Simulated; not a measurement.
# Sr₂LiCBr₃N₂ — Sr-87 NMR of the central transition

Cell: a computed structure from the Materials Project (it need not be an observed phase), atoms as given.

Space group Fd-3m:1 (No. 227); a = 14.7623 Å.

| site | Wyckoff | site symmetry | x | y | z |
| --- | --- | --- | --- | --- | --- |
| Li | 16d | .-3m | 0.1250 | 0.1250 | 0.6250 |
| Sr | 32e | .3m | 0.4036 | 0.5964 | 0.0964 |
| C | 16c | .-3m | 0.6250 | 0.3750 | 0.8750 |
| Br | 48f | 2.mm | 0.4459 | 0.2500 | 0.7500 |
| N | 32e | .3m | 0.5767 | 0.4233 | 0.9233 |

One atom of each set is listed; the run and its k-mesh use a cell of 36 atoms with edges of 10.44, 10.44, 10.44 Å.

All values are calculated (DFT, PBE, plane waves and PAW, scalar-relativistic, 420 eV cutoff, Γ-centred 4×4×4 k-points, Fermi–Dirac smearing 0.02 eV), not measured.

Sr-87 has I = 9/2 and Q = 305.0 mb (Pyykkö 2018); at 11.7 T its Larmor frequency is ν₀ = 21.7 MHz. Only the quadrupole interaction is simulated: positions count from each site's isotropic chemical shift, and shift anisotropy, dipolar and J coupling are left out.

Problem. What does the Sr-87 spectrum (static powder) show for each site?

Solution. 

```
site                                                             first shell  C_Q (MHz)     η  P_Q (MHz)  δ_QIS (ppm)  breadth (kHz)
  Sr  3 N at 2.59 Å, 6 Br at 3.27–3.67 Å; also 3 C at 3.32 Å, 3 Sr at 4.02 Å      -37.1  0.00       37.1        -4081            460
```

δ_QIS = −(ν_Q²/30ν₀²)[I(I+1) − 3/4](1 + η²/3) × 10⁶ ppm with ν_Q = 3|C_Q|/[2I(2I−1)]; it falls as 1/B₀² in ppm, and the breadth as 1/B₀ in kHz.

An axis of threefold or higher order runs through Sr, so V_zz lies along it and η is zero.

Without spin–orbit coupling (the program notes it for Sr) the gradients can shift by some per cent, and by up to a factor of two, as the program warns.

The run behind this (36 atoms in its input) took 2.4 min of wall time on one thread of Arm Neoverse V2. Launch command: `dft run input.yaml --threads 1 --pin off --max-ram 2560MiB --backend cpu --events-out ev --progress --plain --runs-dir out`. The host was shared, and the program was a development build.
